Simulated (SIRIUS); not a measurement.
# TiRh (P4/mmm) in SIRIUS: settings compared

One crystal, TiRh, is run at these levels: PBE, PBE+U; tasks: single point.

Everything below comes from runs of SIRIUS 7.10.0. Logs are shortened: lines on timing, memory, paths and dates and some standing lists are left out, and cuts for length are marked. The log counts tension as positive stress, the text compression.

**1. The structure**

Symmetry: P4/mmm, No. 123, tetragonal system. Conventional cell: a = 2.988 Å, b = 2.988 Å, c = 3.350 Å, α = 90.00°, β = 90.00°, γ = 90.00°. Rh (site symmetry 4/mmm) is surrounded by 8 Ti at 2.70 Å and 4 Rh at 2.99 Å. Ti (site symmetry 4/mmm) is surrounded by 8 Rh at 2.70 Å and 4 Ti at 2.99 Å.

**2. Single point, PBE**

sirius.json reads:

```json
{
  "control": {
    "processing_unit": "cpu",
    "verbosity": 2,
    "num_bands_to_print": 23,
    "print_forces": true,
    "print_stress": true
  },
  "parameters": {
    "electronic_structure_method": "pseudopotential",
    "xc_functionals": ["XC_GGA_X_PBE", "XC_GGA_C_PBE"],
    "gk_cutoff": 9.4,
    "pw_cutoff": 18.8,
    "ngridk": [8, 8, 7],
    "shiftk": [0, 0, 0],
    "smearing": "fermi_dirac",
    "smearing_width": 0.0018374661,
    "num_bands": 23,
    "num_mag_dims": 0,
    "num_dft_iter": 100,
    "energy_tol": 1e-08,
    "density_tol": 1e-06
  },
  "iterative_solver": {
    "type": "davidson",
    "min_tolerance": 1e-09,
    "tolerance_scale": [0.1, 0.25]
  },
  "mixer": {
    "type": "anderson",
    "beta": 0.7,
    "max_history": 8
  },
  "settings": {
    "tol_ne": 1e-10,
    "pseudo_grid_cutoff": 6.5
  },
  "unit_cell": {
    "lattice_vectors": [
      [5.646501660382, 0.0, 0.0],
      [0.0, 5.646501660382, 0.0],
      [0.0, 0.0, 6.330582517496]
    ],
    "atom_coordinate_units": "lattice",
    "atom_types": ["Rh", "Ti"],
    "atom_files": {
      "Ti": "Ti.json",
      "Rh": "Rh.json"
    },
    "atoms": {
      "Rh": [
        [0.0, 0.0, 0.0]
      ],
      "Ti": [
        [0.5, 0.5, 0.5]
      ]
    }
  }
}
```

Potentials or basis: PseudoDojo 0.4.1 PBE standard (scalar relativistic).

The run is started by

```sh
$ upf_to_json Ti.upf
$ upf_to_json Rh.upf
$ OMP_NUM_THREADS=1 sirius.scf --input=sirius.json --output=out.json --task=0
```

The program printed:

```text
[info] SIRIUS version : 7.10.0
[info] number of MPI ranks           : 1
[info] MPI grid                      : 1 1
[info] maximum number of OMP threads : 1
[fft] FFT context for density and potential
[fft] =====================================
[fft]   comm size                             : 1
[fft]   plane wave cutoff                     : 18.8
[fft]   grid size                             : 36 36 40   total : 51840
[fft]   grid limits                           : -17 18   -17 18   -19 20
[fft]   number of G-vectors within the cutoff : 11341
[fft]   local number of G-vectors             : 11341
[fft]   number of G-shells                    : 1701
[fft] FFT context for coarse grid
[fft] =====================================
[fft]   comm size                             : 1
[fft]   plane wave cutoff                     : 18.8
[fft]   grid size                             : 36 36 40   total : 51840
[fft]   grid limits                           : -17 18   -17 18   -19 20
[fft]   number of G-vectors within the cutoff : 11341
[fft]   local number of G-vectors             : 11341
[fft]   number of G-shells                    : 1701
[unit cell] lattice vectors
[unit cell]   a1 :       5.6465016604      0.0000000000      0.0000000000
[unit cell]   a2 :       0.0000000000      5.6465016604      0.0000000000
[unit cell]   a3 :       0.0000000000      0.0000000000      6.3305825175
[unit cell] reciprocal lattice vectors
[unit cell]   b1 :       1.1127571876      0.0000000000      0.0000000000
[unit cell]   b2 :       0.0000000000      1.1127571876      0.0000000000
[unit cell]   b3 :       0.0000000000      0.0000000000      0.9925129780
[unit cell] unit cell volume :       201.83784213 [a.u.^3]
[unit cell] 1/sqrt(omega)    :         0.07038801
[unit cell] MT volume        :         0.00000000 ( 0.00%)
[unit cell] IT volume        :       201.83784213 (100.00%)
[unit cell] number of atom types : 2
[unit cell] type id : 0 symbol : Rh mt_radius :  15.670000 num_atoms : 1
[unit cell] type id : 1 symbol : Ti mt_radius :  15.850000 num_atoms : 1
[unit cell] total number of atoms : 2
[unit cell] number of symmetry classes : 2
[unit cell] number of PAW atoms : 0
[unit cell] atom id  type id  class id             position                      vector_field
[unit cell] ------------------------------------------------------------------------------------------
[unit cell]      0        0        0      0.00000   0.00000   0.00000      0.00000   0.00000   0.00000
[unit cell]      1        1        1      0.50000   0.50000   0.50000      0.00000   0.00000   0.00000
[unit cell] atom id         position (Cartesian, a.u.)
[unit cell] ---------------------------------------------
[unit cell]      0       0.000000    0.000000    0.000000
[unit cell]      1       2.823251    2.823251    3.165291
[unit cell] class id : 0 atom id : 0
[unit cell] class id : 1 atom id : 1
[unit cell] minimum bond length:     5.095151
[unit cell] total number of pseudo wave-functions: 20
[sym] space group number   : 123
[sym] international symbol : P4/mmm
[sym] Hall symbol          : -P 4 2
[sym] space group transformation matrix :
[sym]   1.0000  0.0000  0.0000
[sym]   0.0000  1.0000  0.0000
[sym]   0.0000  0.0000  1.0000
[sym] space group origin shift :
[sym]   0.0000  0.0000  0.0000
[sym] number of space group operations  : 16
[sym] number of magnetic group operations : 16
[sym] metric tensor error: 0.0000e+00
[... 286 lines left out ...]
[diagonalize] average number of iterations: 4.38333
[diagonalize] Lowest band energies
[diagonalize] ik:    0   -2.215142   -1.427721   -1.034570   -1.033157   -1.033157   -0.552866   -0.549732   -0.549732    0.411337    0.493396    0.498007    0.594415    0.594415    0.619081    0.695721    0.728929    0.776440    0.780335    0.780335    0.923343    1.048041    1.048041    1.232357
[diagonalize] ik:    1   -2.215090   -1.427579   -1.034485   -1.033839   -1.033087   -0.552807   -0.551337   -0.549646    0.423398    0.499617    0.505626    0.590846    0.597744    0.615252    0.696876    0.725208    0.755072    0.762733    0.775399    0.962342    1.000724    1.076745    1.229265
[diagonalize] ik:    2   -2.214965   -1.427234   -1.035477   -1.034279   -1.032917   -0.555170   -0.552663   -0.549437    0.456199    0.514765    0.527133    0.582719    0.606406    0.606593    0.686344    0.715464    0.727390    0.735851    0.762692    0.913610    1.042549    1.147686    1.221780
[diagonalize] ik:    3   -2.214840   -1.426889   -1.037105   -1.034074   -1.032748   -0.558949   -0.552519   -0.549228    0.496932    0.534252    0.552375    0.575241    0.598072    0.617047    0.663027    0.687225    0.714186    0.732568    0.748414    0.842279    1.135837    1.218507    1.238887
[diagonalize] ik:    4   -2.214788   -1.426746   -1.037776   -1.033988   -1.032678   -0.560499   -0.552460   -0.549141    0.517103    0.546003    0.564945    0.572327    0.594758    0.622076    0.650301    0.677224    0.706210    0.726949    0.741812    0.818823    1.213417    1.229516    1.239954
[diagonalize] ...
[diagonalize] ik:   55   -2.214604   -1.426046   -1.037009   -1.035166   -1.035072   -0.557724   -0.554852   -0.554017    0.523153    0.550110    0.550930    0.556864    0.609751    0.616743    0.665476    0.703366    0.736293    0.761371    0.845590    0.891114    1.000901    1.061986    1.111036
[diagonalize] ik:   56   -2.214553   -1.425879   -1.037725   -1.035118   -1.034991   -0.559135   -0.554696   -0.553908    0.518149    0.544906    0.547445    0.557840    0.617391    0.651896    0.663298    0.687589    0.737462    0.775565    0.878127    0.879729    0.979790    1.017033    1.152815
[diagonalize] ik:   57   -2.214482   -1.425656   -1.036817   -1.036755   -1.034964   -0.557607   -0.557477   -0.554659    0.531462    0.540029    0.545034    0.599192    0.605094    0.606474    0.660352    0.692875    0.758147    0.767116    0.893698    0.945063    1.011573    1.030473    1.083069
[diagonalize] ik:   58   -2.214432   -1.425494   -1.037492   -1.036694   -1.034881   -0.558985   -0.557468   -0.554581    0.528515    0.537389    0.545182    0.598932    0.602832    0.635635    0.658273    0.680739    0.760054    0.779621    0.941172    0.944366    0.991379    1.024758    1.068765
[diagonalize] ik:   59   -2.214382   -1.425334   -1.037395   -1.037395   -1.034785   -0.558924   -0.558924   -0.554540    0.525297    0.541702    0.541702    0.596094    0.630532    0.630532    0.658032    0.668897    0.766147    0.787214    0.982724    0.982724    0.997531    1.053583    1.054119
[find] Charges and magnetic moments
[find] --------------------------------------------------------------------------------
[find] total charge          : 29.000000
[find] Energy
[find] --------------------------------------------------------------------------------
[find] valence_eval_sum               :      -9.41804953
[find] <rho|V^{XC}>                   :     -25.45317827
[find] <rho|E^{XC}>                   :     -27.66262892
[find] <mag|B^{XC}>                   :       0.00000000
[find] <rho|V^{H}>                    :      65.00788253
[find] one-electron contribution      :     -48.97275379 (Ha),     -97.94550758 (Ry)
[find] hartree contribution           :      32.50394126
[find] xc contribution                :     -27.66262892
[find] ewald contribution             :    -132.56725272
[find] PAW contribution               :       0.00000000
[find] smearing (-TS)                 :      -0.00075423
[find] SCF correction                 :      -0.00000139
[find] Total energy                   :    -176.69869556 (Ha),    -353.39739113 (Ry)
[find] Free energy (E-TS)             :    -176.69944979 (Ha),    -353.39889958 (Ry)
[find] band gap (eV)                  :       0.00000000
[find] Efermi                         :       0.68455358
[find] iteration : 11, RMS : 1.050315847860e-07, energy difference : -2.050228431472e-09
[find] Hartree energy of density residual : 5.828494707285e-12
[find] bands are converged : true
[find] iterative solver converged : true
[find] converged after 12 SCF iterations!
[find] Charges and magnetic moments
[find] --------------------------------------------------------------------------------
[find] total charge          : 29.000000
[find] Energy
[find] --------------------------------------------------------------------------------
[find] valence_eval_sum               :      -9.41804953
[find] <rho|V^{XC}>                   :     -25.45317827
[find] <rho|E^{XC}>                   :     -27.66262892
[find] <mag|B^{XC}>                   :       0.00000000
[find] <rho|V^{H}>                    :      65.00788253
[find] one-electron contribution      :     -48.97275379 (Ha),     -97.94550758 (Ry)
[find] hartree contribution           :      32.50394126
[find] xc contribution                :     -27.66262892
[find] ewald contribution             :    -132.56725272
[find] PAW contribution               :       0.00000000
[find] smearing (-TS)                 :      -0.00075423
[find] SCF correction                 :      -0.00000139
[find] Total energy                   :    -176.69869556 (Ha),    -353.39739113 (Ry)
[find] Free energy (E-TS)             :    -176.69944979 (Ha),    -353.39889958 (Ry)
[find] band gap (eV)                  :       0.00000000
[find] Efermi                         :       0.68455358
[ground_state] === stress tensor components [kbar] ===
[ground_state] === stress_kin ===
[ground_state] -60334.711443    0.000000    0.000000
[ground_state]     0.000000-60334.711443    0.000000
[ground_state]     0.000000    0.000000-60509.564656
[ground_state] === stress_har ===
[ground_state] -16134.950472    0.000000    0.000000
[ground_state]     0.000000-16134.950472    0.000000
[ground_state]     0.000000    0.000000-15109.660423
[ground_state] === stress_ewald ===
[ground_state] 63960.193965    0.000000    0.000000
[ground_state]     0.00000063960.193965    0.000000
[ground_state]     0.000000    0.00000065317.048560
[ground_state] === stress_vloc ===
[ground_state] 18323.689307    0.000000    0.000000
[ground_state]     0.00000018323.689307   -0.000000
[ground_state]     0.000000   -0.00000016026.747125
[ground_state] === stress_xc ===
[ground_state] -2818.771666    0.000000    0.000000
[ground_state]     0.000000-2818.771666    0.000000
[ground_state]     0.000000    0.000000-2821.116102
[ground_state] === stress_core ===
[ground_state] 13697.399953    0.000000    0.000000
[ground_state]     0.00000013697.399953    0.000000
[ground_state]     0.000000    0.00000013690.697542
[ground_state] === stress_nonloc ===
[ground_state] -16690.675856    0.000000    0.000000
[ground_state]     0.000000-16690.675856   -0.000000
[ground_state]     0.000000   -0.000000-16614.584881
[ground_state] === stress_us_nl ===
[ground_state] -16690.675856    0.000000    0.000000
[ground_state]     0.000000-16690.675856   -0.000000
[ground_state]     0.000000   -0.000000-16614.584881
[ground_state] === stress_total ===
[ground_state]     2.173787    0.000000    0.000000
[ground_state]     0.000000    2.173787    0.000000
[ground_state]     0.000000    0.000000  -20.432837
[ground_state] ==== total Forces in Ha/bohr =====
[ground_state] atom:    0, force:       0.0000000      0.0000000      0.0000000
[ground_state] atom:    1, force:       0.0000000      0.0000000      0.0000000
[ground_state] ==== ultrasoft contribution from Qij =====
[ground_state] atom:    0, force:       0.0000000      0.0000000      0.0000000
[ground_state] atom:    1, force:       0.0000000      0.0000000      0.0000000
[ground_state] ==== non-local contribution from Beta-projector =====
[ground_state] atom:    0, force:       0.0000000      0.0000000      0.0000000
[ground_state] atom:    1, force:       0.0000000      0.0000000      0.0000000
[ground_state] ==== contribution from local potential =====
[ground_state] atom:    0, force:       0.0000000      0.0000000      0.0000000
[ground_state] atom:    1, force:       0.0000000      0.0000000      0.0000000
[ground_state] ==== contribution from core density =====
[ground_state] atom:    0, force:       0.0000000      0.0000000      0.0000000
[ground_state] atom:    1, force:       0.0000000      0.0000000      0.0000000
[ground_state] ==== Ewald forces from ions =====
[ground_state] atom:    0, force:       0.0000000      0.0000000      0.0000000
[ground_state] atom:    1, force:       0.0000000      0.0000000      0.0000000
[~DFT_ground_state] local op. applied: 38889
[~DFT_ground_state] evp. work count: 6845.12
[~DFT_ground_state] number of iterative solver steps: 2457
```

It took 65 s on 1 thread of Arm Neoverse V2, shared host; peak memory 0.51 GiB.

Results:

```
Free energy            : -4808.2370 eV
Pressure               : 0.5 GPa
Band gap on the k mesh : none (metal or under the smearing width)
```

Stress tensor (GPa, compression positive):
```
-0.22  0.00  0.00
 0.00 -0.22  0.00
 0.00  0.00  2.04
```

(Continued in part 2 of 2.)
